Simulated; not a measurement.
# TiFe: how the settings move a single-point run

Aim: see which settings change the result for TiFe, by how much, and at what cost.

Computed with an electronic-structure code (reference: DFT, PBE, PAW with the program's default frozen-core files, scalar-relativistic, unless a step's input says otherwise).

## Step 1: Starting point

Symmetry: Pm-3m, No. 221, cubic system. Conventional cell: a = 2.976 Å, b = 2.976 Å, c = 2.976 Å, α = 90.00°, β = 90.00°, γ = 90.00°. Ti (site symmetry m-3m) is surrounded by 8 Fe at 2.58 Å. Fe (site symmetry m-3m) is surrounded by 8 Ti at 2.58 Å.

Structure file:

```xyz
4
Lattice="0.0000 2.9760 2.9760 2.9760 0.0000 0.0000 0.0000 2.9760 -2.9760" Properties=species:S:1:pos:R:3 pbc="T T T"
Ti    1.4880    1.4880    1.4880
Ti    1.4880    1.4880   -1.4880
Fe    0.0000    0.0000    0.0000
Fe    0.0000    2.9760    0.0000
```

## Step 2: The reference run

input.yaml reads:

```yaml
crystal:
  lattice:
    - [0.0, 2.976, 2.976]
    - [2.976, 0.0, 0.0]
    - [0.0, 2.976, -2.976]
  atoms:
    - { symbol: Ti, position: [0.5, 0.5, 0.0] }
    - { symbol: Ti, position: [0.0, 0.5, 0.5] }
    - { symbol: Fe, position: [0.0, 0.0, 0.0], spin: 3.0 }
    - { symbol: Fe, position: [0.5, 0.0, 0.5], spin: -3.0 }
magnetization:
  spin_polarized: true
kpoints:
  mp_grid: { grid: [8, 12, 8] }
scf:
  occupations: { method: fermi_dirac, width: 0.05 }
  lower_state_search: "off"
hamiltonian:
  xc: pbe
  pseudopotentials: { kind: paw }
output:
  forces: true
  stress: true
  eigenvalues: true
  populations: true
  write_density: true
  write_potential: true
  elf: true
  volumetric_format: npy
```

Started as:

```bash
$ dft run input.yaml --threads 2 --pin off --max-ram 6144MiB --backend cpu --events-out ev --progress --plain --runs-dir out
```

Excerpt of the output:

```text
[...]
Basis set: ecut = 420 eV, 1021 PW (Γ), exchange–correlation on 60×40×60 points (8 copies of the dense FFT grid, shifted against one another)
[...]
Magnetic group: BNS 123.349 (UNI 1009), of the structure as read, at distance tolerance 3.7e-5 Å
k-points: 105 of 768
[...]
SCF iter   1: F=—  HF=-13961.989442 eV  |F-HF|=—  |Δ(HF+E_count)|=         —  Δρ=1.17e-1 (↑1.17e-1 ↓1.17e-1)  dr2=9.69e0  dr2_m=5.09e0  M=0.000 μB ∫|m|=3.166 μB  β_m=0.30  ethr=3.10e-3  ⟨swp⟩=3.8  Hψ=12302  notcnv=0  defer=1
preconditioner: auto → Kerker (q_TF=auto, 2.756 Å⁻¹)  [metal: Δε(μ)=0.011 eV  Ē_g=4.970 eV  σ=0.050 eV  W_gap=0.05  n_scr=18 (ndim 8)  ℏωp=25.1 eV  f_vac=0.000  D(μ)=2.89/eV (n_scr^D=30)]
[...]
SCF iter   2: F=—  HF=-13961.350206 eV  |F-HF|=—  |Δ(HF+E_count)|=   6.39e-1  Δρ=1.01e-1 (↑1.01e-1 ↓1.01e-1)  dr2=6.24e0  dr2_m=2.95e0  M=0.000 μB ∫|m|=3.993 μB  β_m=0.30  ethr=3.10e-3  ⟨swp⟩=3.1  Hψ=7641  notcnv=0  defer=209
[...]
SCF iter  15: F=—  HF=-13962.004000 eV  |F-HF|=—  |Δ(HF+E_count)|=   1.67e-8  Δρ=7.84e-6 (↑7.84e-6 ↓7.84e-6)  dr2=1.20e-7  dr2_m=3.53e-10  M=0.000 μB ∫|m|=0.000 μB  β_m=0.97  ethr=9.81e-11  ⟨swp⟩=3.0  Hψ=7140  notcnv=0
SCF iter  16: F=-13962.004000 eV  HF=-13962.004000 eV  |F-HF|=6.98e-9  |Δ(HF+E_count)|=   7.09e-9  Δρ=1.90e-6 (↑1.90e-6 ↓1.90e-6)  dr2=7.61e-9  dr2_m=4.82e-12  M=0.000 μB ∫|m|=0.000 μB  ethr=9.81e-11  ⟨swp⟩=5.0  Hψ=19154  notcnv=0
[...]
SCF converged after 16 iterations
Magnetization: 0.0000 μB (28.0000 up, 28.0000 down)
[...]
Free energy (F): -13962.004000 eV
[...]
E sigma→0 (E₀):  -13961.999087 eV
[...]
Fermi energy:    17.009816 eV
[...]
  P = ⅓ Tr σ = -4.0915 GPa (-40.915 kbar)
[...]
```

It took 15 s on 2 threads of Arm Neoverse V1, shared host; peak memory 0.54 GiB.

## Step 3: Variant: preconditioner ldos, xc pbesol

Edit input.yaml of step 2 so:

```diff
@@ -17,4 +17,5 @@
   lower_state_search: "off"
+  mixing: { preconditioner: ldos }
 hamiltonian:
-  xc: pbe
+  xc: pbesol
   pseudopotentials: { kind: paw }
@@ -25,5 +26 @@
   populations: true
-  write_density: true
-  write_potential: true
-  elf: true
-  volumetric_format: npy
```

Started as:

```bash
$ dft run input.yaml --threads 2 --pin off --max-ram 6144MiB --backend cpu --events-out ev --progress --plain --runs-dir out
```

Output:

```text
Engine: dft
Pseudopotentials: kind: paw
Pseudopotential: Ti, paw, valence charge 12, recommended cutoff 420 eV (normal)
Pseudopotential: Fe, paw, valence charge 16, recommended cutoff 420 eV (normal)
Functional definition: PBEsol
  exchange = pbesol_x
  correlation = pbesol_c
Crystal: 4 atoms, lattice volume = 52.714 Å³
Basis set: ecut = 420 eV, 1021 PW (Γ), exchange–correlation on 60×40×60 points (8 copies of the dense FFT grid, shifted against one another)
Bands: 38, of which v1, the nominal top of the filled ones, is band 28 counted from 1 (27 counted from 0)
Symmetry: 16 space group operations
Space group: P4/mmm (ITA 123), of the structure as read, at distance tolerance 3.7e-5 Å
Magnetic group: BNS 123.349 (UNI 1009), of the structure as read, at distance tolerance 3.7e-5 Å
k-points: 105 of 768
Non-local potential: Ti, projectors of the file, l = 0: 3, l = 1: 2, l = 2: 3, l = 3: 1
Non-local potential: Fe, projectors of the file, l = 0: 3, l = 1: 2, l = 2: 3, l = 3: 1
PAW form: soft (Blöchl's): semilocal exchange-correlation on the pseudo side does not see the compensation charge
PAW frozen core: Ti, regenerated for the run's functional, and the local potential with it (the file was generated under x = pbe(κ = 0.804, μ = 0.2195149727645171), c = pbe(β = 0.06672455060314922))
PAW frozen core: Fe, regenerated for the run's functional, and the local potential with it (the file was generated under x = pbe(κ = 0.804, μ = 0.2195149727645171), c = pbe(β = 0.06672455060314922))
PAW one-centre angular grid: Ti, 590 points (default); XC on 64 Gauss nodes
PAW one-centre angular grid: Fe, 590 points (default); XC on 64 Gauss nodes
Initial density: superposition of atomic densities (chi_scale 0.1, normalization cell)
Starting moments: Σ|m| = 6 μB on 2 of 4 sites
Starting magnetic order: antiferromagnet; a translation exchanges its spin sublattices: spin-degenerate at every k-point
Initial wavefunctions: pseudopotential atomic-orbital guess
Functional: x = pbesol(κ = 0.804, μ = 0.12345679012345678), c = pbesol(β = 0.046)
spin=Collinear: LDOS preconditioning applied to the charge; magnetization (m = ρ↑ − ρ↓) channel mixes plain (no charge-response kernel on spin).
SCF iter   1: F=—  HF=-13847.355740 eV  |F-HF|=—  |Δ(HF+E_count)|=         —  Δρ=1.16e-1 (↑1.16e-1 ↓1.16e-1)  dr2=8.52e0  dr2_m=5.06e0  M=0.000 μB ∫|m|=3.181 μB  β_m=0.30  ethr=3.10e-3  ⟨swp⟩=3.9  Hψ=12288  notcnv=0  defer=1
SCF iter   2: F=—  HF=-13846.150339 eV  |F-HF|=—  |Δ(HF+E_count)|=    1.21e0  Δρ=8.82e-2 (↑8.82e-2 ↓8.82e-2)  dr2=9.97e-1  dr2_m=3.53e0  M=0.000 μB ∫|m|=3.659 μB  β_m=0.30  ethr=3.10e-3  ⟨swp⟩=3.1  Hψ=8028  notcnv=0  defer=246
Mixer restart at iter 2: flushing history
spin-set hold released at iteration 2 (the charge has settled, or the pull on large starting moments outlasts its swing): the magnetisation degrees of freedom join the quasi-Newton model from the next iteration; the mixer history was flushed
SCF iter   3: F=—  HF=-13846.334437 eV  |F-HF|=—  |Δ(HF+E_count)|=   1.84e-1  Δρ=7.36e-2 (↑7.36e-2 ↓7.36e-2)  dr2=4.85e-1  dr2_m=2.51e0  M=0.000 μB ∫|m|=3.352 μB  β_m=0.51  ethr=1.78e-3  ⟨swp⟩=2.1  Hψ=5034  notcnv=0  defer=246
SCF iter   4: F=—  HF=-13847.158945 eV  |F-HF|=—  |Δ(HF+E_count)|=   8.25e-1  Δρ=4.88e-2 (↑4.88e-2 ↓4.88e-2)  dr2=1.57e0  dr2_m=6.78e-1  M=0.000 μB ∫|m|=2.025 μB  β_m=0.55  ethr=8.66e-4  ⟨swp⟩=2.4  Hψ=6747  notcnv=0  defer=232
SCF iter   5: F=—  HF=-13847.186819 eV  |F-HF|=—  |Δ(HF+E_count)|=   2.79e-2  Δρ=2.09e-2 (↑2.09e-2 ↓2.09e-2)  dr2=2.57e-1  dr2_m=1.49e-1  M=0.000 μB ∫|m|=1.240 μB  β_m=0.61  ethr=8.66e-4  ⟨swp⟩=2.6  Hψ=7002  notcnv=0  defer=219
SCF iter   6: F=—  HF=-13847.242678 eV  |F-HF|=—  |Δ(HF+E_count)|=   5.59e-2  Δρ=8.16e-3 (↑8.16e-3 ↓8.16e-3)  dr2=1.51e-2  dr2_m=2.63e-2  M=0.000 μB ∫|m|=0.591 μB  β_m=0.80  ethr=4.59e-4  ⟨swp⟩=2.5  Hψ=5789  notcnv=0  defer=167
SCF iter   7: F=—  HF=-13847.282050 eV  |F-HF|=—  |Δ(HF+E_count)|=   3.94e-2  Δρ=2.20e-3 (↑2.20e-3 ↓2.20e-3)  dr2=9.40e-3  dr2_m=7.96e-4  M=0.000 μB ∫|m|=0.043 μB  β_m=0.81  ethr=2.69e-5  ⟨swp⟩=2.2  Hψ=7873  notcnv=0  defer=159
SCF iter   8: F=—  HF=-13847.281377 eV  |F-HF|=—  |Δ(HF+E_count)|=   6.73e-4  Δρ=7.41e-4 (↑7.41e-4 ↓7.41e-4)  dr2=5.42e-4  dr2_m=1.63e-4  M=0.000 μB ∫|m|=0.047 μB  β_m=0.90  ethr=1.68e-5  ⟨swp⟩=2.1  Hψ=5959  notcnv=0  defer=151
SCF iter   9: F=—  HF=-13847.281637 eV  |F-HF|=—  |Δ(HF+E_count)|=   2.60e-4  Δρ=4.03e-4 (↑4.03e-4 ↓4.03e-4)  dr2=3.64e-4  dr2_m=5.03e-6  M=0.000 μB ∫|m|=0.007 μB  β_m=0.85  ethr=9.68e-7  ⟨swp⟩=2.0  Hψ=5073  notcnv=0  defer=151
SCF iter  10: F=—  HF=-13847.281624 eV  |F-HF|=—  |Δ(HF+E_count)|=   1.34e-5  Δρ=1.09e-4 (↑1.09e-4 ↓1.09e-4)  dr2=1.92e-5  dr2_m=1.47e-6  M=0.000 μB ∫|m|=0.004 μB  β_m=0.89  ethr=6.49e-7  ⟨swp⟩=1.2  Hψ=3876  notcnv=0  defer=151
SCF iter  11: F=—  HF=-13847.281625 eV  |F-HF|=—  |Δ(HF+E_count)|=   1.01e-6  Δρ=2.67e-5 (↑2.67e-5 ↓2.67e-5)  dr2=2.33e-7  dr2_m=2.09e-7  M=0.000 μB ∫|m|=0.001 μB  β_m=0.95  ethr=3.43e-8  ⟨swp⟩=1.2  Hψ=3954  notcnv=0  defer=151
SCF iter  12: F=—  HF=-13847.281625 eV  |F-HF|=—  |Δ(HF+E_count)|=   3.04e-7  Δρ=2.07e-5 (↑2.07e-5 ↓2.07e-5)  dr2=8.73e-7  dr2_m=1.15e-8  M=0.000 μB ∫|m|=0.000 μB  β_m=0.95  ethr=1.79e-10  ⟨swp⟩=8.8  Hψ=17301  notcnv=0
iter 13 did not close the SCF: its close was put off for a magnetic moment that had not settled (scf_convergence_deferred on its scf_iter line)
SCF iter  13: F=-13847.281625 eV  HF=-13847.281625 eV  |F-HF|=9.97e-8  |Δ(HF+E_count)|=   3.89e-8  Δρ=7.00e-6 (↑7.00e-6 ↓7.00e-6)  dr2=9.96e-8  dr2_m=7.61e-10  M=0.000 μB ∫|m|=0.000 μB  β_m=0.84  ethr=1.79e-10  ⟨swp⟩=2.1  Hψ=11517  notcnv=0
SCF iter  14: F=-13847.281625 eV  HF=-13847.281625 eV  |F-HF|=4.39e-9  |Δ(HF+E_count)|=   4.69e-9  Δρ=1.61e-6 (↑1.61e-6 ↓1.61e-6)  dr2=4.44e-9  dr2_m=4.31e-11  M=0.000 μB ∫|m|=0.000 μB  ethr=1.78e-10  ⟨swp⟩=2.0  Hψ=11313  notcnv=0
WARN: the starting moments were not kept: the SCF closed with an absolute magnetisation of 1.5e-5 μB, where they sum to 6 μB in size (2 sites). That is at most 0.1 of that sum. Measured as dr2_m measures the in/out step, that magnetisation stands 1.2e-10 eV from none, at or under the dr2_threshold of 1.0e-7 eV: it is no larger than a step whose dr2_m would equal this threshold. The system may hold no moment; this SCF shows only that its start led to no more than that. To try another start: raise the starting moments (crystal.atoms[].spin, magnetization.per_species, magnetization.initial_magnetization, or on a non-collinear deck that types none of these the spinor_matrix: blocks that start its atoms; where the total moment is fixed, keep their sum and leave initial_magnetization as it is; typed ones take the place of any that the run laid by itself, positive ones on a crystal's lanthanoids without a Hubbard term where scf.initial_density.shell_occupations: [] is typed) or, if the notice of its spin-set hold's release reads "site moments contracting" or "site moments show no strong build", lengthen the hold (scf.mixing.spin_hold: { on: { confirm: 4 } }). Each may lead to a state that holds a moment. A second SCF, from the converged charge density, with the starting moments and any scf.initial_density.shell_occupations laid on it anew, would have followed, and was not run: the deck does not ask for one (magnetization.retry_lost_moments is false, the default). To let it run, set magnetization.retry_lost_moments: true and run the deck again, where that key's refused combinations let it; where memory then withholds it, that run's warning says so.
SCF 1 converged in 14 iterations: F = -13847.281625 eV  dr2 = 4.44e-9
SCF converged after 14 iterations
Magnetization: 0.0000 μB (28.0000 up, 28.0000 down)
Absolute magnetization: 0.0000 μB (∫|ρ↑−ρ↓|, with the PAW one-centre terms)
Spin contamination: 0.0000 ħ² per cell (⟨S²⟩ above its minimum at these occupations)
Per-site moments (μB) at R_I (Å): [(-4.485244619942574e-16, 1.0631327856857768), (4.485244619942574e-16, 1.0631327856857768), (-5.703847423949171e-6, 1.0631327856857768), (5.703847423949171e-6, 1.0631327856857768)]
Free energy (F): -13847.281625 eV
Harris-Foulkes:  -13847.281625 eV  (|F-HF|=4.39e-9)
Internal energy: -13847.271021 eV  (E = F + TS)
E sigma→0 (E₀):  -13847.276323 eV
Entropy (-TS):   -0.010604 eV (-2.651 meV/atom)
Fermi energy:    16.850005 eV
--- Per-component energies (eV) ---
  E_band       = -710.411795
  E_kinetic    = 1256.433216
  E_local      = -5924.099312  (includes V_loc(G=0)·N_el)
  E_nonlocal   = 447.591593
  E_hartree    = 2495.970938
  E_xc         = -431.216226
  E_vxc        = -550.633313  (∫ρ·V_xc dr)
  E_paw        = -4711.169776  (= ΣΔE_a)
  E_vpaw       = -931.642311  (= ΣTr[D̂ρ^β])
  E_aug_tail   = 0.001769  (compensation charges beyond the density's cutoff)
  E_ewald      = -6981.420395
  E_core_change = 0.637172  (= ΣΔE_core)
  E_smearing   = -0.010604  (= −TS)
  E_closure    = -0.000000  (closes the sum)
  Σ components = -13847.281625   (vs F -13847.281625, Δ=0.00e0)
--- Forces (eV/Å), atoms counted from 1 ---
  atom   1  Ti     0.00000000     0.00000000     0.00000000
  atom   2  Ti     0.00000000    -0.00000000    -0.00000000
  atom   3  Fe     0.00000000     0.00000000    -0.00000000
  atom   4  Fe     0.00000000     0.00000000     0.00000000
  max |Σ_I F_I| component: 2.37e-30 eV/Å
--- Stress (GPa, compression-positive) ---
      -11.290762      -0.000000       0.000000
       -0.000000     -11.332726       0.000000
        0.000000       0.000000     -11.332726
  P = ⅓ Tr σ = -11.3187 GPa (-113.187 kbar)
--- Band table (eV; the first three rows and the last of 210) ---
  k-point 0 ↑: bands = ["-69.6905", "-69.6847", "-39.7661", "-39.7007", "-35.9162", "-35.9162", "-35.8787", "-35.8784", "-35.8784", "-35.8710", "-16.2393", "-16.2393", "-15.9736", "-15.9735", "-15.9735", "-15.9227", "9.4490", "12.7079", "13.2265", "13.2265", "13.2846", "14.7997", "14.7997", "15.9171", "15.9173", "15.9173", "16.9061", "17.3179", "17.8091", "17.8091", "18.1219", "18.1221", "18.5779", "19.9881", "19.9881", "20.0107", "20.0107", "20.0108"]
  k-point 1 ↑: bands = ["-69.6903", "-69.6849", "-39.7642", "-39.7038", "-35.9148", "-35.9138", "-35.8799", "-35.8789", "-35.8784", "-35.8713", "-16.2320", "-16.2294", "-15.9866", "-15.9839", "-15.9720", "-15.9250", "9.6072", "12.7578", "13.3015", "13.3060", "13.3274", "14.8406", "14.9014", "15.8738", "15.9033", "15.9812", "16.4934", "16.9473", "17.7506", "18.0192", "18.0640", "18.1264", "18.5140", "19.7505", "19.7734", "19.8364", "19.9842", "20.0030"]
  k-point 2 ↑: bands = ["-69.6897", "-69.6855", "-39.7585", "-39.7123", "-35.9107", "-35.9073", "-35.8840", "-35.8807", "-35.8775", "-35.8721", "-16.2102", "-16.2012", "-16.0225", "-16.0133", "-15.9674", "-15.9314", "10.0661", "12.7544", "13.4864", "13.5017", "13.5418", "14.9581", "15.1920", "15.7501", "15.7838", "15.8472", "16.1348", "16.1955", "17.6641", "17.9338", "18.1407", "18.1948", "18.2879", "19.1575", "19.1726", "19.4414", "19.9745", "19.9853"]
  k-point 104 ↓: bands = ["-69.6847", "-69.6847", "-39.7007", "-39.7007", "-35.9164", "-35.9164", "-35.9162", "-35.9162", "-35.8708", "-35.8708", "-16.2393", "-16.2393", "-16.2393", "-16.2393", "-15.9227", "-15.9227", "12.7070", "12.7070", "13.2852", "13.2852", "14.7995", "14.7995", "14.7999", "14.7999", "16.9059", "16.9059", "17.3183", "17.3183", "17.8088", "17.8088", "17.8100", "17.8100", "18.5780", "18.5780", "19.9881", "19.9881", "19.9882", "19.9882"]
--- Löwdin populations: 4 sites ---
  site symbol       q [e]    m [muB]
     0     Ti     11.7217    -0.0000
     1     Ti     11.7217    -0.0000
     2     Fe     15.9523    -0.0000
     3     Fe     15.9523     0.0000
  spilling = 0.011643 (of n_electrons = 56.000000)
```

Run time: 13 s. Hardware: 2 threads of Arm Neoverse V1, shared host; peak memory 0.54 GiB.

After a change of functional the difference of the totals has no physical meaning; the pressure goes from -4.1 to -11.3 GPa. At this fixed cell a lower pressure means that this functional prefers a smaller volume than the reference.

## Step 4: Side by side

```
                              run     ending   energy change  pressure (GPa)  gap (eV)  force (eV/Å)  cycles  time
                        reference  converged               -            -4.1      0.00          0.00      16  15 s
1: preconditioner ldos, xc pbesol  converged  not comparable           -11.3      0.00          0.00      14  13 s
```

Times don't compare one to one where runs were asked for different outputs or read a saved state (see the inputs); cycles may leave out searches for a lower state.

Residual by cycle in the longest SCF loop of each run; runs are numbered as in the table. The quantity is the density residual dr2, in eV.

```
cycle  reference   run 1
    1       9.69    8.52
    2       6.24   0.997
    4      0.836    1.57
    5       8.64   0.257
    6      0.259  0.0151
    8     0.0188  5.4e-4
    9    0.00194  3.6e-4
   11     3.4e-4  2.3e-7
   12     1.9e-6  8.7e-7
   13     1.8e-6  1.0e-7
   15     1.2e-7       -
   16     7.6e-9       -
```

A change of functional puts the total energy on another scale; the pressure goes from -4.1 to -11.3 GPa. At this fixed cell a lower pressure means that this functional prefers a smaller volume than the reference.
